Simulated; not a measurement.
**Choice of functional: In**

```
CELL_PARAMETERS angstrom
-1.62615 1.62615 2.47395
1.62615 -1.62615 2.47395
1.62615 1.62615 -2.47395
ATOMIC_POSITIONS crystal
In 0.00000 0.00000 0.00000
```

The conventional cell has a = 3.252 Å, b = 3.252 Å, c = 4.948 Å, α = 90.00°, β = 90.00°, γ = 90.00°. Around In (atom 1) lie 12 In at 3.25 to 3.38 Å.

The cell is COD entry 9017523, as deposited and not checked against the literature; nothing was relaxed.

No spin–orbit coupling, which matters for the heavy atoms here.

One fixed cell is solved with several functionals by full-potential LAPW, scalar-relativistically. A positive pressure means that the functional wants a larger cell.

Settings: a Γ-centred 14×14×14 k mesh, Fermi–Dirac smearing of 0.05 eV, basis error target 0.5 meV/atom, no spin polarisation.

One of the runs gave P (GPa) = 1.93, lowest level at Γ above −25 eV, from the valence-band top or, without a gap, the Fermi level (eV) = -14.75. Which setting was it?
A. LDA
B. PBEsol
C. PBE
D. r²SCAN

C. The full set:
```
setting  P (GPa)  lowest level at Γ above −25 eV, from the valence-band top or, without a gap, the Fermi level (eV)
    PBE     1.93                                                                                             -14.75
    LDA    -2.67                                                                                             -14.62
 PBEsol    -1.04                                                                                             -14.65
 r²SCAN     0.14                                                                                             -15.41
```

Run times: 4 timed runs behind this took 6.7 to 22 s of wall time each, on one thread of AMD EPYC 9R45 (Zen 5), where recorded. Some hosts were shared with other jobs. The program was a development build.
